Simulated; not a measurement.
PdRh: the effect of functional

Crystal: PdRh.

```xyz
2
Lattice="1.4063 0.8119 4.5834 -1.4063 0.8119 4.5834 0.0000 -1.6238 4.5834" Properties=species:S:1:pos:R:3 pbc="T T T"
Pd    0.0000    0.0000    0.0000
Rh    0.0000    0.0000    6.8751
```

The cell comes from a database or a generator and needn't be the stable form of this composition.

The cell isn't the ideal one: volume scaled by 1.06.

Alike in all runs:

* Program: an electronic-structure code
* Task: single point
* Potentials or basis: all-electron LAPW, scalar-relativistic
* Cutoff: 254 eV (chosen from the basis error)
* Basis error allowed: 0.001 eV/atom
* k mesh: 11 × 11 × 11
* Occupations: fermi-dirac, width 0.05 eV
* Spin: no spin polarisation

| functional | pressure (GPa) |
| --- | --- |
| LDA | -25.8 |
| PBEsol | -20.7 |
| r2SCAN | ? |

Question: What does the run with functional r2SCAN give?

Answer: Pressure -16.7 GPa.

Wall time of the runs with 2 atoms in the input: LDA single point, 96 s; PBEsol single point, 98 s; r2SCAN single point, 2 min. They ran on one thread of Arm Neoverse N1. Each time covers all that its run computed. The hosts were shared, and the program was a development build.
